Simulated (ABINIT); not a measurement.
# GaAs (Pmm2) in ABINIT: settings compared, part 2 of 2

ABINIT 10.8.3 (patched build). The steps go on from the part before.

## (4) Single point, BLYP

run.abi reads:

```
pp_dirpath "./"
pseudos "As.GGA_PBE-JTH.xml, Ga.GGA_PBE-JTH.xml"

acell 5.0551364361 9.9578702397 5.3329960963
rprim
     1.0000000000     0.0000000000     0.0000000000
     0.0000000000     1.0000000000     0.0000000000
     0.0000000000     0.0000000000     1.0000000000
ntypat 2
znucl 33 31
natom 2
typat 1 2
xred
     0.0000000000     0.0000000000     0.0006130000
     0.0000000000     0.5000000000     0.6493870000
chkprim 0
chksymtnons 0
tolsym 1.0e-6

ecut 544.227725 eV
pawecutdg 40.0
pawxcdev 0

kptopt 1
ngkpt 10 5 9
nshiftk 1
shiftk 0.0 0.0 0.0

ixc -106131

nband 18
occopt 3
tsmear 0.05 eV

nstep 100
tolvrs 1.0e-9

iomode 3
prtwf 0
prtden 0
prteig 0
prtebands 0
enunit 2
```

Potentials or basis: JTH PAW PBE v2.0.

Command:

```sh
$ abinit run.abi > log 2>&1
```

run.abo:

```text
.Version 10.8.3 of ABINIT
 Symmetries : space group Pm m 2 (# 25); Bravais oP (primitive ortho.)
================================================================================
 Values of the parameters that define the memory need of the present run
     intxc =       0    ionmov =       0      iscf =      17    lmnmax =      18
     lnmax =       6     mgfft =      45  mpssoang =       3    mqgrid =    3001
     natom =       2  nloc_mem =       2    nspden =       1   nspinor =       1
    nsppol =       1      nsym =       4    n1xccc =       1    ntypat =       2
    occopt =       3   xclevel =       2
       mpw =        1162          nfft =       25920          nkpt =          90
 PAW method is used; the additional fine FFT grid is defined by:
   mgfftf=        60    nfftf =     57600
================================================================================
================================================================================

--------------------------------------------------------------------------------
------------- Echo of variables that govern the present computation ------------
--------------------------------------------------------------------------------
 -outvars: echo values of preprocessed input variables --------
            acell      5.0551364361E+00  9.9578702397E+00  5.3329960963E+00 Bohr
              amu      7.49215900E+01  6.97230000E+01
          chkprim           0
      chksymtnons           0
             ecut      2.00000000E+01 Hartree
           enunit           2
                       outvar_i_n : Printing only first  50 k-points.
              ixc     -106131
                       outvar_i_n : Printing only first  50 k-points.
         kptrlatt       10    0    0      0    5    0      0    0    9
[... 215 lines left out ...]
xc_dc               : -5.24938392962251E+01
PAW spherical_terms : -2.21361078971332E+01
internal            : -1.92851951890325E+02
'-kT*entropy'       : -2.90513032105864E-04
total_energy_dc     : -1.92852242403357E+02
total_energy_dc_eV  : -5.24777685644129E+03
...

--- !EnergyTermsWithPAWCore
iteration_state     : {dtset: 1, }
comment             : 'Components of total free energy, including PAW core contributions'
Total energy        : -4.20575752895294E+03
Total energy DC     : -4.20575752847767E+03
Total energy (eV)   : -1.14444492577281E+05
Total energy DC (eV): -1.14444492564348E+05
...

 Cartesian components of stress tensor (hartree/bohr^3)
  sigma(1 1)= -1.41970058E-04  sigma(3 2)=  0.00000000E+00
  sigma(2 2)= -2.23510957E-04  sigma(3 1)=  0.00000000E+00
  sigma(3 3)= -2.17055665E-04  sigma(2 1)=  0.00000000E+00

-Cartesian components of stress tensor (GPa)         [Pressure=  5.7129E+00 GPa]
- sigma(1 1)= -4.17690332E+00  sigma(3 2)=  0.00000000E+00
- sigma(2 2)= -6.57591940E+00  sigma(3 1)=  0.00000000E+00
- sigma(3 3)= -6.38599814E+00  sigma(2 1)=  0.00000000E+00

== END DATASET(S) ==============================================================
================================================================================

 -outvars: echo values of variables after computation  --------
            acell      5.0551364361E+00  9.9578702397E+00  5.3329960963E+00 Bohr
           etotal     -1.9285224240E+02
            fcart     -0.0000000000E+00 -0.0000000000E+00 -1.7690767162E-03
                      -0.0000000000E+00 -0.0000000000E+00  1.7690767162E-03
           strten     -1.4197005821E-04 -2.2351095728E-04 -2.1705566484E-04
                       0.0000000000E+00  0.0000000000E+00  0.0000000000E+00
           xangst      0.0000000000E+00  0.0000000000E+00  1.7299472988E-03
                       0.0000000000E+00  2.6347389982E+00  1.8326350515E+00
             xred      0.0000000000E+00  0.0000000000E+00  6.1300000000E-04
                       0.0000000000E+00  5.0000000000E-01  6.4938700000E-01
 Calculation completed.
```

Hardware: 1 thread of Arm Neoverse V1, shared host.

Results:

- Free energy: -5247.7769 eV
- Pressure: 5.7 GPa
- Largest force: 0.091 eV/Å
- Band gap on the k mesh: none (metal or under the smearing width)
- Valence electrons inside the program's atomic spheres: As 12.59; Ga 11.03

Forces on the atoms (eV/Å):
```
As   0.000  0.000 -0.091
Ga   0.000  0.000  0.091
```

Levels at points of the mesh, in eV from the Fermi level:
| k point | band 12 | band 13 | band 14 | band 15 | band 16 | band 17 |
| --- | --- | --- | --- | --- | --- | --- |
| (0.00, 0.00, 0.00) | -7.74 | -5.27 | 3.80 | 5.55 | 6.91 | 7.91 |
| (0.50, 0.00, 0.00) | -5.85 | -3.25 | -2.30 | -1.57 | 4.04 | 6.17 |

Caveat: the PAW data sets were made with another functional, which shifts forces and pressure a little.

## (5) Single point, AM05

Edit run.abi of step 4 so:

```diff
@@ -28,3 +28,3 @@
 
-ixc -106131
+ixc -120135
```

Command:

```sh
$ abinit run.abi > log 2>&1
```

It converged, with:

- Free energy: -5248.8919 eV
- Pressure: -3.8 GPa
- Largest force: 0.064 eV/Å
- Band gap on the k mesh: none (metal or under the smearing width)
- Valence electrons inside the program's atomic spheres: As 12.53; Ga 10.98

Forces in eV/Å, atoms in the order of the input:
```
As   0.000  0.000 -0.064
Ga   0.000  0.000  0.064
```

Stress tensor (GPa, compression positive):
```
-5.26  0.00  0.00
 0.00 -2.96  0.00
 0.00  0.00 -3.11
```

Levels at points of the mesh, in eV from the Fermi level:
| k point | band 10 | band 11 | band 12 | band 13 | band 14 | band 15 | band 16 | band 17 | band 18 |
| --- | --- | --- | --- | --- | --- | --- | --- | --- | --- |
| (0.00, 0.00, 0.00) | -14.59 | -13.68 | -7.66 | -5.47 | 3.85 | 5.61 | 7.01 | 7.80 | 10.08 |
| (0.50, 0.00, 0.00) | -14.62 | -10.15 | -6.05 | -3.03 | -2.35 | -1.63 | 3.49 | 6.31 | 10.14 |

Caveat: the PAW data sets were made with another functional, which shifts forces and pressure a little.

## (6) Overview

| level | gap on the mesh (eV) | pressure (GPa) | largest force (eV/Å) |
| --- | --- | --- | --- |
| PBEsol | none | -3.5 | 0.07 |
| RPBE | none | 1.7 | 0.05 |
| BLYP | none | 5.7 | 0.09 |
| AM05 | none | -3.8 | 0.06 |

Alike in all rows: task single point; potentials or basis JTH PAW PBE v2.0; no spin polarisation; cell as given; k mesh 10 × 5 × 9; cutoff (eV) 544; smearing fermi-dirac 0.05 eV.

Every run on the cell as given and a fine mesh finds a metal. The pressure there spans -3.8 GPa (AM05) to 5.7 GPa (BLYP); a positive pressure means that this level wants a larger cell, a negative one a smaller.

Caveats: the PAW data sets were made with another functional, which shifts forces and pressure a little.

Absolute energies hang on the potentials; compare differences alone.
